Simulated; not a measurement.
The calculation used DFT PBE, scalar-relativistic, plane waves, PAW. Settings: cutoff 420 eV, Γ-centred meshes spaced at most about 0.3 Å⁻¹, and about 0.25 Å⁻¹ or finer for metals (2π included), Gaussian smearing. No spin polarisation.

Temperature and zero-point effects are left out.

Question: Which of these relaxed structures of In2Se3 is the lowest in energy?
A.

```
CELL_PARAMETERS angstrom
5.22626 0.00000 0.00000
-2.61313 4.52607 0.00000
0.00000 0.00000 5.83346
ATOMIC_POSITIONS crystal
In 0.33333 0.66667 0.00000
In 0.66667 0.33333 0.00000
Se 0.33333 0.66667 0.50000
Se 0.66667 0.33333 0.50000
Se 0.00000 0.00000 0.00000
```

B.

```
CELL_PARAMETERS angstrom
5.35734 0.00000 0.00000
0.00000 5.35734 0.00000
0.00000 0.00000 5.35734
ATOMIC_POSITIONS crystal
In 0.50000 0.50000 0.50000
In 0.00000 0.00000 0.00000
Se 0.00000 0.50000 0.50000
Se 0.50000 0.00000 0.50000
Se 0.50000 0.50000 0.00000
```

Answer: A. The other, B, lies 27 meV/atom higher. Forms: A P6/mmm; B Pm-3m. Counting Se atoms around In (those within 1.25 times the shortest such distance or 1.15 times the sum of covalent radii, 1.27 where that leaves under three; the shortest distance is added where it exceeds 1.18 times the sum of covalent radii; a slash parts the counts of unlike sites): A has In 5; B has In 6/12 from 3.8 Å. Both come from invented guesses. The lowest form computed isn't among them: it has space group P6_1 (No. 169), 31.1 Å³/atom, is reached from a Materials Project cell and lies 0.61 eV/atom below the best shown. Even the lowest of the cells shown lies +0.08 eV/atom against the elements.

The k mesh leaves some 4 meV/atom of noise in the energy of each metallic cell. Cells relaxed within their symmetry can be saddle points. Some candidate types were left out of the draw beforehand, so a known form may be missing.
